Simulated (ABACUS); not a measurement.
Set up this calculation in ABACUS 3.10.1, as the native input.

- Task: density of states
- Functional: LDA
- Potentials or basis: PseudoDojo NC SR 0.4.1 LDA standard, unnamed-code NC actinides
- Cutoff: 1537 eV
- Density cutoff: 6150 eV
- Basis: TZDP LCAO (the cutoffs set its grid)
- k mesh: 9 × 9 × 9
- Occupations: marzari-vanderbilt, width 0.2 eV
- Spin: collinear spin, ferromagnetic start
- Starting moments: [0.5] μB
- Fixed moment: 1 μB
- Hubbard terms: Ac f U = 5 eV
- Radial cutoff of the potentials (pseudo_rcut): 7 bohr
- Orbital files: Ac Ac_confined-atom_8au_5s4p4d1f.orb
- DOS broadening: 0.1 eV
- DOS step: 0.02 eV
- Density: read from an earlier self-consistent run
- SCF threshold on the density: 1e-06
- Max SCF steps: 120
- Eigensolver: genelpa
- Mixing: broyden
- Mixing share: 0.2
- Symmetry key: -1
- Threshold to restart the mixing: 0.0005
- Hubbard projectors: numerical atomic orbitals

Crystal: Ac.

```
Ac
1.0
     0.00000    2.65550    2.65550
     2.65550    0.00000    2.65550
     2.65550    2.65550    0.00000
Ac
1
Direct
  0.00000 0.00000 0.00000
```

These files were run (other wordings do the same):

INPUT

```
INPUT_PARAMETERS
suffix              Ac
calculation         nscf
basis_type          lcao
pseudo_dir          ./
orbital_dir         ./
symmetry            -1
dft_functional      pz
ecutwfc             113.0
pseudo_rcut         7
nspin               2
nbands              26
ks_solver           genelpa
smearing_method     mv
smearing_sigma      0.01469973
scf_thr             1e-06
scf_nmax            120
mixing_type         broyden
mixing_beta         0.2
nupdown             1
dft_plus_u          1
orbital_corr        3
hubbard_u           5
mixing_restart      0.0005
mixing_dmr          1
init_chg            file
out_dos             2
dos_sigma           0.1
dos_edelta_ev       0.02
```

STRU

```
ATOMIC_SPECIES
Ac 227.0277 Ac.upf

NUMERICAL_ORBITAL
Ac_confined-atom_8au_5s4p4d1f.orb

LATTICE_CONSTANT
7.0967608535

LATTICE_VECTORS
0.0000000000 0.7071067812 0.7071067812
0.7071067812 0.0000000000 0.7071067812
0.7071067812 0.7071067812 0.0000000000

ATOMIC_POSITIONS
Cartesian

Ac
0.0
1
0.0000000000 0.0000000000 0.0000000000 1 1 1 mag 0.5
```

KPT

```
K_POINTS
0
Gamma
9 9 9 0 0 0
```

Potentials or basis: PseudoDojo NC SR 0.4.1 LDA standard, unnamed-code NC actinides, TZDP LCAO (the cutoffs set its grid).

Command:

```console
$ OMP_NUM_THREADS=1 mpirun -np 4 abacus > log
```

Wall time 80 s on 4 MPI ranks on AMD EPYC 7571, on a shared host, peak memory 0.92 GiB a rank.
